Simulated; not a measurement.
## Convergence of Cs

```
Cs
1.0
     3.01901   -4.33813    0.00000
     3.01901    4.33813    0.00000
    -2.57494    0.00000    4.41389
Cs
1
Direct
  0.00000 0.00000 0.50000
```

Structure from Materials Project entry mp-1096915 (possibly hypothetical), not relaxed further.

No spin–orbit coupling, which matters for the heavy atoms here.

Method: DFT, r2SCAN, all-electron LAPW, scalar-relativistic.

Settings: a Γ-centred 9×9×9 k mesh, Fermi–Dirac smearing of 0.08 eV, basis error target 1 meV/atom, no spin polarisation. One setting is then changed at a time.

| k mesh | free energy less the base's (meV/atom) | P (GPa) | cutoff chosen (eV) |
| --- | --- | --- | --- |
| 9×9×9 (base) | 0.0 | 0.14 | 50 |
| 3×3×3 | -68.1 | 0.07 | 50 |
| 4×4×4 | 28.4 | 0.16 | 50 |
| 7×7×7 | -0.8 | 0.13 | 50 |
| 13×13×13 | 0.7 | 0.14 | 50 |

Cost: 5 timed runs behind this took 1.4 to 24 s of wall time each (median 5.2 s), on one thread of Arm Neoverse V2 (where recorded). Some hosts were shared with other jobs. The program was a development build.
